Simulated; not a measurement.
# CSO (Cm): reference runs

How does CSO come out in PBE? The cell is run as given.

Program: an electronic-structure code. These are calculated values, not measurements. Logs are shortened: lines on timing, memory, paths and dates and some standing lists are left out, and cuts for length are marked.

## 1. The structure

The structure is monoclinic, space group Cm (No. 8). The conventional cell has a = 5.201 Å, b = 7.256 Å, c = 4.245 Å, α = 90.00°, β = 102.67°, γ = 90.00°. S (site symmetry m) is surrounded by 1 C at 1.56 Å. Around O (site symmetry m) lie 1 C at 1.18 Å. C (site symmetry m) has 1 O at 1.18 Å as nearest neighbours.

The cell comes from a database or a generator and needn't be the stable form of this composition.

## 2. Single point, PBE

File input.yaml:

```yaml
crystal:
  lattice:
    - [2.600716, -3.627861, 0.0]
    - [2.600716, 3.627861, 0.0]
    - [-0.93099, 0.0, 4.141623]
  atoms:
    - { symbol: S, position: [0.311682, 0.311682, 0.998505] }
    - { symbol: O, position: [0.783742, 0.783742, 0.436429] }
    - { symbol: C, position: [0.580387, 0.580387, 0.248345] }
kpoints:
  mp_grid: { grid: [7, 7, 7] }
scf:
  occupations: { method: fermi_dirac, width: 0.05 }
hamiltonian:
  xc: pbe
  pseudopotentials: { kind: all_electron, lapw: { basis_error: 0.001 } }
output:
  forces: true
  stress: true
  eigenvalues: true
  populations: true
```

Potentials or basis: all-electron LAPW, scalar-relativistic.

Launch:

```
$ dft run input.yaml --threads 2 --pin off --max-ram 6144MiB --backend cpu --events-out ev --progress --plain --runs-dir out
```

The program printed:

```text
Warning: RAYON_NUM_THREADS=2 ignored (pool sized by the plan → 2); use --threads N
S: projections on atomic orbitals take those of the free atom 1s2 2s2 2p6 3s2 3p4, of charge +0.00 (hamiltonian.pseudopotentials.projection_atoms)
O: projections on atomic orbitals take those of the free atom 1s2 2s2 2p4, of charge +0.00 (hamiltonian.pseudopotentials.projection_atoms)
C: projections on atomic orbitals take those of the free atom 1s2 2s2 2p2, of charge +0.00 (hamiltonian.pseudopotentials.projection_atoms)
LAPW: plane waves up to 14.993 Å⁻¹, error target 1.0e-3 eV per atom; small_component_spin mean_spin; C in spheres of 0.560 Å, 6 of its electrons in bands, Dirac shells []; O in spheres of 0.617 Å, 8 of its electrons in bands, Dirac shells []; S in spheres of 0.690 Å, 14 of its electrons in bands, Dirac shells [] (how accurate: hamiltonian.pseudopotentials.lapw.basis_error, Limitations)
Engine: dft, x86_64-unknown-linux-gnu
Pseudopotentials: kind: all_electron
Pseudopotential: S, LAPW, valence charge 14, lapw/all_electron/scalar/gaussian/S, Koelling and Harmon's equation, gaussian nucleus
Pseudopotential: O, LAPW, valence charge 8, lapw/all_electron/scalar/gaussian/O, Koelling and Harmon's equation, gaussian nucleus
Pseudopotential: C, LAPW, valence charge 6, lapw/all_electron/scalar/gaussian/C, Koelling and Harmon's equation, gaussian nucleus
Functional definition: PBE
  parameter kappa = 0.804
  parameter beta = 0.06672455060314922
  exchange = pbe_x(kappa = kappa, mu = beta*pi^2/3)
  correlation = pbe_c(beta = beta)
Crystal: 3 atoms, lattice volume = 78.153 Å³
Basis set: ecut = 856.4440848779471 eV, 4471 PW (Γ), exchange–correlation at level 2
Bands: 18, of which v1, the nominal top of the filled ones, is band 14 counted from 1 (13 counted from 0)
Symmetry: 2 space group operations
Space group: Cm (ITA 8), of the structure as read, at distance tolerance 4.3e-5 Å
k-points: 100 of 343 (time reversal used)
Non-local potential: S, projectors of the file, none
Non-local potential: O, projectors of the file, none
Non-local potential: C, projectors of the file, none
Initial density: superposition of atomic densities (chi_scale 0.1, normalization cell, long waves kept (reshape's long-wave potential 0.13 eV rms))
Initial wavefunctions: plane waves of lowest kinetic energy (no species holds an atomic orbital)
Functional: x = pbe(κ = 0.804, μ = 0.2195149727645171), c = pbe(β = 0.06672455060314922)
iter 1 solved again at ethr=1.40e-2 eV; its pass at ethr=1.00e-1 eV (dr2=3.91e0 eV) is discarded
SCF iter   1: F=—  HF=-13948.264079 eV  |F-HF|=—  |Δ(HF+E_count)|=         —  Δρ=7.13e-2  dr2=3.99e0  ethr=1.40e-2  ⟨swp⟩=2.1  Hψ=12135  notcnv=0
preconditioner: auto → none  [insulator: Δε(μ)=4.933 eV  Ē_g=11.953 eV  σ=0.050 eV  W_gap=1.00  n_scr=12 (ndim 8)  ℏωp=15.7 eV  f_vac=0.313  D(μ)=0.00/eV (n_scr^D=0)  ε∞_Penn≈2.7]
SCF iter   2: F=—  HF=-13947.873189 eV  |F-HF|=—  |Δ(HF+E_count)|=   3.91e-1  Δρ=5.98e-2  dr2=3.31e0  ethr=1.40e-2  ⟨swp⟩=3.0  Hψ=5701  notcnv=0
iter 3 solved again at ethr=7.28e-4 eV; its pass at ethr=1.18e-2 eV (dr2=2.04e-1 eV) is discarded
SCF iter   3: F=—  HF=-13947.102589 eV  |F-HF|=—  |Δ(HF+E_count)|=   7.71e-1  Δρ=1.96e-2  dr2=2.03e-1  ethr=7.28e-4  ⟨swp⟩=2.1  Hψ=9549  notcnv=0
SCF iter   4: F=—  HF=-13947.059757 eV  |F-HF|=—  |Δ(HF+E_count)|=         —  Δρ=7.55e-3  dr2=3.45e-2  ethr=7.25e-4  ⟨swp⟩=3.0  Hψ=5352  notcnv=0
the basis was enlarged: its passes take 662.2 KiB over the memory plan, 2 of 2 planned eigensolver slots
SCF iter   5: F=—  HF=-13947.051061 eV  |F-HF|=—  |Δ(HF+E_count)|=   8.70e-3  Δρ=2.68e-3  dr2=2.64e-3  ethr=1.23e-4  ⟨swp⟩=3.0  Hψ=4821  notcnv=0
SCF iter   6: F=—  HF=-13947.050673 eV  |F-HF|=—  |Δ(HF+E_count)|=   3.88e-4  Δρ=5.06e-4  dr2=1.03e-4  ethr=9.42e-6  ⟨swp⟩=2.0  Hψ=4201  notcnv=0
SCF iter   7: F=—  HF=-13947.050685 eV  |F-HF|=—  |Δ(HF+E_count)|=   1.18e-5  Δρ=7.01e-5  dr2=2.46e-6  ethr=3.68e-7  ⟨swp⟩=2.5  Hψ=4276  notcnv=0
SCF iter   8: F=—  HF=-13947.050685 eV  |F-HF|=—  |Δ(HF+E_count)|=   2.18e-7  Δρ=2.44e-5  dr2=4.12e-7  ethr=8.79e-9  ⟨swp⟩=3.0  Hψ=4555  notcnv=0
SCF iter   9: F=-13947.050685 eV  HF=-13947.050685 eV  |F-HF|=2.44e-9  |Δ(HF+E_count)|=   1.06e-7  Δρ=3.39e-6  dr2=5.20e-9  ethr=1.47e-9  ⟨swp⟩=3.0  Hψ=4399  notcnv=0
SCF 1 converged in 9 iterations: F = -13947.050685 eV  dr2 = 5.20e-9
SCF converged after 9 iterations
Free energy (F): -13947.050685 eV
Harris-Foulkes:  -13947.050685 eV  (|F-HF|=2.44e-9)
Internal energy: -13947.050685 eV  (E = F + TS)
E sigma→0 (E₀):  -13947.050685 eV
Fermi energy:    0.820980 eV
--- Per-component energies (eV) ---
  E_band       = -2995.919291
  E_kinetic    = 13987.892119
  E_xc         = -1073.582909
  E_electrostatic = -26861.359896  (all electrons and nuclei)
  E_smearing   = -0.000000  (= −TS)
  E_closure    = 0.000000  (closes the sum)
  E_atoms      = -13927.118768  (free atoms, spherical and without spin; not in F)
  Σ components = -13947.050685   (vs F -13947.050685, Δ=0.00e0)
  Basis errors (estimates in eV, not in F): energy 6.0e-4 per atom: plane waves 5.6e-4 (3.6e-4 summed), levels above the bands 7.6e-61, relativity 1.2e-7, radial functions 3.9e-5, core shells 6.8e-10; eigenvalues (radial functions only) 3.7e-6; not estimated: angular momenta, meshes, grids; target (lapw.basis_error) 1.0e-3; muffin-tin radii C 0.560 Å, O 0.617 Å, S 0.690 Å
--- Forces (eV/Å), atoms counted from 1 ---
  atom   1  S     -0.18103201    -0.00000000    -0.16217586
  atom   2  O     -0.54710089     0.00000000    -0.46801461
  atom   3  C      0.72809869     0.00000000     0.63016320
  max |Σ_I F_I| component: 3.42e-5 eV/Å
--- Stress (GPa, compression-positive) ---
        0.022615       0.000000      -0.455628
        0.000000       0.076111       0.000000
       -0.455628       0.000000      -0.021454
  P = ⅓ Tr σ = 0.0258 GPa (0.258 kbar)
--- Band table (eV; the first three rows and the last of 100) ---
  k-point 0: bands = ["-507.2436", "-267.5682", "-205.4148", "-150.2973", "-150.1320", "-150.1316", "-22.7124", "-14.9936", "-8.1513", "-5.7936", "-5.7254", "-5.6443", "-1.8257", "-1.7155", "3.3108", "3.3199", "3.9677", "6.7740"]
  k-point 1: bands = ["-507.2436", "-267.5682", "-205.4148", "-150.2973", "-150.1320", "-150.1316", "-22.7106", "-14.9917", "-8.0878", "-5.8340", "-5.7897", "-5.6894", "-1.8914", "-1.7074", "3.3611", "3.3982", "4.3140", "6.7761"]
  k-point 2: bands = ["-507.2436", "-267.5682", "-205.4148", "-150.2973", "-150.1320", "-150.1316", "-22.7065", "-14.9874", "-7.9213", "-6.1077", "-5.7810", "-5.7780", "-2.0304", "-1.6890", "3.4554", "3.6803", "5.1117", "6.7954"]
  k-point 99: bands = ["-507.2436", "-267.5682", "-205.4148", "-150.2973", "-150.1320", "-150.1316", "-22.6960", "-14.9398", "-7.7812", "-6.2414", "-6.0299", "-5.9539", "-2.1524", "-2.0670", "3.9008", "4.0614", "6.1039", "7.4018"]
--- Löwdin populations: 3 sites ---
  site symbol       q [e]
     0      S     15.8595
     1      O      8.2153
     2      C      5.7029
  spilling = 0.007411 (of n_electrons = 30.000000)
```

It took 2.6 min on 2 threads of Intel Xeon Platinum 8259CL at 2.50GHz (Skylake/Cascade Lake), shared host; peak memory 5 GiB.

What came out:

```yaml
Free_energy: -13947.0507 eV
Pressure: 0.0 GPa
Largest_force: 0.963 eV/Å
Band_gap_on_the_k_mesh: 4.92 eV, indirect (least direct gap 5.00 eV)
```

Forces in eV/Å, atoms in the order of the input:
```
S   -0.181  0.000 -0.162
O   -0.547  0.000 -0.468
C    0.728  0.000  0.630
```

Levels at points of the mesh, in eV from the valence-band top:
```csv
k point,band 10,band 11,band 12,band 13,band 14,band 15,band 16,band 17,band 18
"(0.00, 0.00, 0.00)",-4.14,-4.07,-3.99,-0.17,-0.06,4.97,4.98,5.63,8.43
```

Caveat: an odd mesh through Γ misses points on the zone boundary, where band edges often lie.

## 3. Equation of state, PBE

Potentials or basis: all-electron LAPW, scalar-relativistic.

This step only gathers the single runs of the series.

What came out:

```yaml
Equilibrium_volume: 26.06 Å³/atom
Bulk_modulus_at_fixed_shape_and_positions: 62 GPa
Pressure_derivative_of_the_bulk_modulus: 3.9
```

Energy against volume, from the lowest point:
| volume (Å³/atom) | energy (meV/atom) |
| --- | --- |
| 24.488 | 20.26 |
| 25.009 | 8.76 |
| 25.530 | 2.16 |
| 26.051 | 0.00 |
| 26.572 | 1.87 |
| 27.093 | 7.39 |
| 27.614 | 16.23 |

Caveat: the cell was scaled at fixed shape and fractional positions, which overstates the stiffness of a crystal with free parameters, most of all of layers and chains.
